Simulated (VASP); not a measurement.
# NaCrO2 (R-3m) in VASP: single point with PBEsol+U

Aim: the single point of NaCrO2 with PBEsol+U.

Everything below comes from runs of VASP 6.6.1. Logs are shortened: lines on timing, memory, paths and dates and some standing lists are left out, and cuts for length are marked.

### 1 The structure

It takes space group R-3m (No. 166, trigonal). The conventional cell has a = 2.999 Å, b = 2.999 Å, c = 15.821 Å, α = 90.00°, β = 90.00°, γ = 120.00°. Na (site symmetry -3m) is surrounded by 6 O at 2.36 Å. Around Cr (site symmetry -3m) lie 6 O at 2.02 Å. O (site symmetry 3m) is surrounded by 3 Cr at 2.02 Å.

The cell is a database's computed one.

### 2 Single point, PBEsol+U, collinear spin, typed start

Contents of INCAR:

```
SYSTEM = NaCrO2
PREC = Accurate
ENCUT = 520
EDIFF = 1E-6
ISMEAR = 0
SIGMA = 0.02
LREAL = .FALSE.
LASPH = .TRUE.
NELM = 150
ALGO = Normal
ISIF = 2
LWAVE = .FALSE.
LCHARG = .FALSE.
ISPIN = 2
MAGMOM = 0 2.76 0 0
LORBIT = 11
LMAXMIX = 4
LDAU = .TRUE.
LDAUTYPE = 2
LDAUL = -1 2 -1
LDAUU = 0 3.7 0
LDAUJ = 0 0 0
LDAUPRINT = 1
GGA = PS
NBANDS = 28
```

Contents of KPOINTS:

```
regular mesh
0
G
  9 9 9
  0 0 0
```

Contents of POSCAR:

```
NaCrO2
1.0
    1.4996151633      0.8658032182      5.2735456640
   -1.4996151633      0.8658032182      5.2735456640
    0.0000000000     -1.7316064365      5.2735456640
Na Cr O
1 1 2
Direct
    0.5000000000      0.5000000000      0.5000000000
    0.0000000000      0.0000000000      0.0000000000
    0.2678007917      0.2678007917      0.2678007917
    0.7321992083      0.7321992083      0.7321992083
```

Potentials or basis: VASP PAW PBE potentials, release 64 (Na_pv, Cr_pv, O).

Launch:

```bash
cat potpaw_PBE.64/Na_pv/POTCAR potpaw_PBE.64/Cr_pv/POTCAR potpaw_PBE.64/O/POTCAR > POTCAR
mpirun -np 1 vasp_std > vasp.out
```

OUTCAR:

```text
SYSTEM = NaCrO2
   PREC = Accurate
   ENCUT = 520
   EDIFF = 1E-6
   ISMEAR = 0
   LREAL = .FALSE.
   LASPH = .TRUE.
   NELM = 150
   ISIF = 2
   ISPIN = 2
   LORBIT = 11
   GGA = PS

 ion  position               nearest neighbor table
   1  0.500  0.500  0.500-   3 2.36   3 2.36   4 2.36   4 2.36   3 2.36   4 2.36
   2  0.000  0.000  0.000-   4 2.02   4 2.02   3 2.02   3 2.02   4 2.02   3 2.02
   3  0.268  0.268  0.268-   2 2.02   2 2.02   2 2.02   1 2.36   1 2.36   1 2.36
   4  0.732  0.732  0.732-   2 2.02   2 2.02   2 2.02   1 2.36   1 2.36   1 2.36

  LATTYP: Found a trigonal (rhomboedric) cell.
 ALAT       =     5.5505625590
 COS(alpha) =     0.8540125112

  Lattice vectors:

 A1 = (   1.4996151633,   0.8658032182,   5.2735456640)
 A2 = (  -1.4996151633,   0.8658032182,   5.2735456640)
 A3 = (   0.0000000000,  -1.7316064365,   5.2735456640)

Analysis of symmetry for initial positions (statically):
=====================================================================
 Subroutine PRICEL returns:
 Original cell was already a primitive cell.

 Routine SETGRP: Setting up the symmetry group for a
 trigonal (rhombohedral) supercell.

 Subroutine GETGRP returns: Found 12 space group operations
 (whereof 12 operations were pure point group operations)
 out of a pool of 12 trial point group operations.

The static configuration has the point symmetry D_3d.

Analysis of symmetry for dynamics (positions and initial velocities):
=====================================================================
 Subroutine PRICEL returns:
 Original cell was already a primitive cell.

 Routine SETGRP: Setting up the symmetry group for a
 trigonal (rhombohedral) supercell.

 Subroutine GETGRP returns: Found 12 space group operations
 (whereof 12 operations were pure point group operations)
 out of a pool of 12 trial point group operations.

The dynamic configuration has the point symmetry D_3d.

Analysis of structural, dynamic, and magnetic symmetry:
=====================================================================
 Subroutine PRICEL returns:
 Original cell was already a primitive cell.

 Routine SETGRP: Setting up the symmetry group for a
 trigonal (rhombohedral) supercell.

 Subroutine GETGRP returns: Found 12 space group operations
 (whereof 12 operations were pure point group operations)
 out of a pool of 12 trial point group operations.

The overall configuration has the point symmetry D_3d.

 Subroutine INISYM returns: Found 12 space group operations
 (whereof 12 operations are pure point group operations),
 and found     1 'primitive' translations

----------------------------------------------------------------------------------------

                                     Primitive cell

  volume of cell :      41.0821

  direct lattice vectors                    reciprocal lattice vectors
     1.499615163  0.865803218  5.273545664     0.333418875  0.192499477  0.063208580
    -1.499615163  0.865803218  5.273545664    -0.333418875  0.192499477  0.063208580
     0.000000000 -1.731606436  5.273545664     0.000000000 -0.384998954  0.063208580

  length of vectors
     5.550562559  5.550562559  5.550562559     0.390153200  0.390153200  0.390153200

  position of ions in fractional coordinates (direct lattice)
     0.500000000  0.500000000  0.500000000
     0.000000000  0.000000000  0.000000000
     0.267800792  0.267800792  0.267800792
     0.732199208  0.732199208  0.732199208

  ion indices of the primitive-cell ions
   primitive index   ion index
                 1           1
                 2           2
                 3           3
                 4           4

[... 83 lines left out ...]
   NUPDOWN=      -1.0000    fix difference up-down
   EMIN   =  10.00;   EMAX   =-10.00  energy-range for DOS
   EFERMI =   0.00;   METHOD = LEGACY
   ISMEAR =     0;   SIGMA  =   0.02  broadening in eV -4-tet -1-fermi 0-gaus
   EFERMI_NEDOS =   21; number of points for ismear=-14 and -15
   IALGO  =     38    algorithm
   IMIX   =      4    mixing-type and parameters
     AMIX     =   0.40;   BMIX     =  1.00
     AMIX_MAG =   1.60;   BMIX_MAG =  1.00
  volume/ion in A,a.u.               =      10.27        69.31
  Fermi-wavevector in a.u.,A,eV,Ry     =   1.490428  2.816501 30.223660  2.221376
  Thomas-Fermi vector in A             =   2.603211
   LORBIT       =     11    0 simple, 1 ext, 2 COOP (PROOUT), +10 PAW based schemes
 LDA+U is selected, type is set to LDAUTYPE =  2
   angular momentum for each species LDAUL =    -1    2   -1
   U (eV)           for each species LDAUU =   0.0  3.7  0.0
   J (eV)           for each species LDAUJ =   0.0  0.0  0.0
   GGA     = PS    functional components
   LHFCALC =     F    Hartree Fock is set to
   AEXX    =    0.0000 exact exchange contribution
   IVDW    =     0    specifies the selected vdW correction
   LEPSILON=     F    determine dielectric tensor
   LRPA    =     F    only Hartree local field effects (RPA)
 spin polarized calculation
 Gauss-broadening in eV      SIGMA  =   0.02
  energy-cutoff  :      520.00
  volume of cell :       41.08
 maximum number of plane-waves:      1124
 NGX is ok and might be reduce to    42
   NGX = 21   NGY = 21   NGZ = 21

atom =   2  type =  2  l = 2

 onsite density matrix

spin component  1

  0.7094 -0.0000  0.0000 -0.3082 -0.0000
 -0.0000  0.5565 -0.0000 -0.0000 -0.3082
  0.0000 -0.0000  0.9468  0.0000  0.0000
 -0.3082 -0.0000  0.0000  0.5565 -0.0000
 -0.0000 -0.3082  0.0000 -0.0000  0.7094

spin component  2

  0.1172 -0.0000  0.0000  0.0790 -0.0000
 -0.0000  0.1437  0.0000 -0.0000  0.0790
  0.0000  0.0000  0.0482 -0.0000  0.0000
  0.0790 -0.0000 -0.0000  0.1437 -0.0000
 -0.0000  0.0790  0.0000 -0.0000  0.1172

 occupancies and eigenvectors

  o =  0.0482  v =  0.0000  0.0000  0.0000  0.0000  0.0000  0.0000 -0.0000 -1.0000  0.0000  0.0000      0.0000  0.0000  0.0000  0.0000  0.0000  0.0000  0.0000  0.0000  0.0000  0.0000
  o =  0.0503  v =  0.0000  0.0000  0.0000  0.0000  0.0000 -0.7634  0.0000  0.0000  0.6459 -0.0000      0.0000  0.0000  0.0000  0.0000  0.0000  0.0000  0.0000  0.0000  0.0000  0.0000
  o =  0.0503  v =  0.0000  0.0000  0.0000  0.0000  0.0000  0.0000 -0.6459  0.0000  0.0000  0.7634      0.0000  0.0000  0.0000  0.0000  0.0000  0.0000  0.0000  0.0000  0.0000  0.0000
  o =  0.2105  v =  0.0000  0.0000  0.0000  0.0000  0.0000  0.6459  0.0000  0.0000  0.7634 -0.0000      0.0000  0.0000  0.0000  0.0000  0.0000  0.0000  0.0000  0.0000  0.0000  0.0000
  o =  0.2105  v =  0.0000  0.0000  0.0000  0.0000  0.0000  0.0000  0.7634  0.0000  0.0000  0.6459      0.0000  0.0000  0.0000  0.0000  0.0000  0.0000  0.0000  0.0000  0.0000  0.0000
  o =  0.3154  v =  0.6161  0.0000 -0.0000  0.7877  0.0000  0.0000  0.0000  0.0000  0.0000  0.0000      0.0000  0.0000  0.0000  0.0000  0.0000  0.0000  0.0000  0.0000  0.0000  0.0000
  o =  0.3154  v =  0.0000  0.7877 -0.0000  0.0000  0.6161  0.0000  0.0000  0.0000  0.0000  0.0000      0.0000  0.0000  0.0000  0.0000  0.0000  0.0000  0.0000  0.0000  0.0000  0.0000
  o =  0.9468  v =  0.0000 -0.0000 -1.0000  0.0000  0.0000  0.0000  0.0000  0.0000  0.0000  0.0000      0.0000  0.0000  0.0000  0.0000  0.0000  0.0000  0.0000  0.0000  0.0000  0.0000
  o =  0.9504  v = -0.7877  0.0000 -0.0000  0.6161  0.0000  0.0000  0.0000  0.0000  0.0000  0.0000      0.0000  0.0000  0.0000  0.0000  0.0000  0.0000  0.0000  0.0000  0.0000  0.0000
  o =  0.9504  v =  0.0000  0.6161 -0.0000  0.0000 -0.7877  0.0000  0.0000  0.0000  0.0000  0.0000      0.0000  0.0000  0.0000  0.0000  0.0000  0.0000  0.0000  0.0000  0.0000  0.0000

 number of electron      30.9999994 magnetization       2.9999955

 Free energy of the ion-electron system (eV)
  ---------------------------------------------------
  ext. energy  EPLUGINS =         0.00000000
  ---------------------------------------------------
  free energy    TOTEN  =       -27.63090564 eV

  energy without entropy =      -27.63090564  energy(sigma->0) =      -27.63090564

 E-fermi :   4.6112     XC(G=0): -11.4587

 val. band max:        4.4469536350   @ k =  -0.4444   0.4444   0.3333
 cond. band min:       7.4162423016   @ k =   0.4444   0.2222   0.2222
 fundamental gap:      2.9692886665
 Fermi energy:         4.6112076692

 spin component 1

 k-point     1 :       0.0000    0.0000    0.0000
  band No.  band energies     occupation
      1     -38.9086      1.00000
      2     -38.8487      1.00000
      3     -38.8487      1.00000
      4     -17.4819      1.00000
      5     -17.3287      1.00000
      6     -17.3287      1.00000
[... 1433 lines left out ...]
     26      21.6056      0.00000
     27      22.0756      0.00000

 [... further k-points ...]

 [bands above 27 left out]

------------------------ aborting loop because EDIFF is reached ----------------------------------------

  FORCE on cell =-STRESS in cart. coord.  units (eV):
  Direction    XX          YY          ZZ          XY          YZ          ZX
  --------------------------------------------------------------------------------------
  -------------------------------------------------------------------------------------
  Total        0.4767115      0.4767115      0.5362220     -0.0000000     -0.0000000      0.0000000
  in kB       18.5914494     18.5914494     20.9123199     -0.0000000     -0.0000000      0.0000000
  external PRESSURE =      19.3650729 kB  Pullay stress =       0.0000000 kB

 VOLUME and BASIS-vectors are now :
 -----------------------------------------------------------------------------
  energy-cutoff  :      520.00
  volume of cell :       41.08
      direct lattice vectors                 reciprocal lattice vectors
     1.499615163  0.865803218  5.273545664     0.333418875  0.192499477  0.063208580
    -1.499615163  0.865803218  5.273545664    -0.333418875  0.192499477  0.063208580
     0.000000000 -1.731606436  5.273545664     0.000000000 -0.384998954  0.063208580

 POSITION                                       TOTAL-FORCE (eV/Angst)
 -----------------------------------------------------------------------------------
      0.00000     -0.00000      7.91032         0.000000      0.000000     -0.000000
      0.00000      0.00000      0.00000        -0.000000      0.000000      0.000000
      0.00000     -0.00000      4.23678        -0.000000      0.000000     -0.183050
      0.00000     -0.00000     11.58386        -0.000000     -0.000000      0.183050
 -----------------------------------------------------------------------------------
    total drift:                               -0.000000     -0.000000      0.000000

  FREE ENERGIE OF THE ION-ELECTRON SYSTEM (eV)
  ---------------------------------------------------
  free  energy   TOTEN  =       -27.6309056377 eV

  energy  without entropy=      -27.6309056377  energy(sigma->0) =      -27.63090564

 total charge

# of ion       s       p       d       tot
------------------------------------------
    1        0.068   6.010   0.000   6.078
    2        0.300   6.352   4.017  10.670
    3        1.547   3.485   0.000   5.032
    4        1.547   3.485   0.000   5.032
--------------------------------------------------
tot          3.462  19.333   4.017  26.812

 magnetization (x)

# of ion       s       p       d       tot
------------------------------------------
    1        0.000  -0.002   0.000  -0.001
    2        0.027   0.030   2.902   2.959
    3       -0.003  -0.027   0.000  -0.029
    4       -0.003  -0.027   0.000  -0.029
--------------------------------------------------
tot          0.022  -0.025   2.902   2.899
```

Run time: 3.7 min. Hardware: 1 thread of Intel Xeon 6975P-C (Granite Rapids), shared host; peak memory 0.4 GiB.

Results:

```yaml
Free_energy: -27.6309 eV
Pressure: 1.9 GPa
Largest_force: 0.183 eV/Å
Band_gap_on_the_k_mesh: 2.97 eV, indirect (least direct gap 3.00 eV)
Net_moment: 3.00 μB per cell
Site_moments: Na -0.00; Cr +2.96; O -0.03 μB
Valence_electrons_inside_the_program's_atomic_spheres: Na 6.08; Cr 10.67; O 5.03
```

Forces on the atoms (eV/Å):
```
Na   0.000  0.000  0.000
Cr   0.000  0.000  0.000
O    0.000  0.000 -0.183
O    0.000  0.000  0.183
```

Levels at points of the mesh, in eV from the valence-band top:
Spin up:
```
           k point  band 14  band 15  band 16  band 17  band 18  band 19  band 20  band 21
(0.00, 0.00, 0.00)    -1.38    -1.10    -1.10    -0.40     4.00     4.00     4.25     6.18
```
Spin down:
```tsv
k point	band 12	band 13	band 14	band 15	band 16	band 17
(0.00, 0.00, 0.00)	-1.38	-1.12	-1.12	4.27	4.27	4.54
```

Eigenvalues of the final occupation matrices:
| site | spin | trace | eigenvalues |
| --- | --- | --- | --- |
| site 2 d | 1 | 3.48 | 0.32 0.32 0.95 0.95 0.95 |
| site 2 d | 2 | 0.57 | 0.05 0.05 0.05 0.21 0.21 |

Caveat: the PAW data sets were made with another functional, which shifts forces and pressure a little; an odd mesh through Γ misses points on the zone boundary, where band edges often lie; a cell with one magnetic atom can't hold antiferromagnetic order, which such compounds often take.
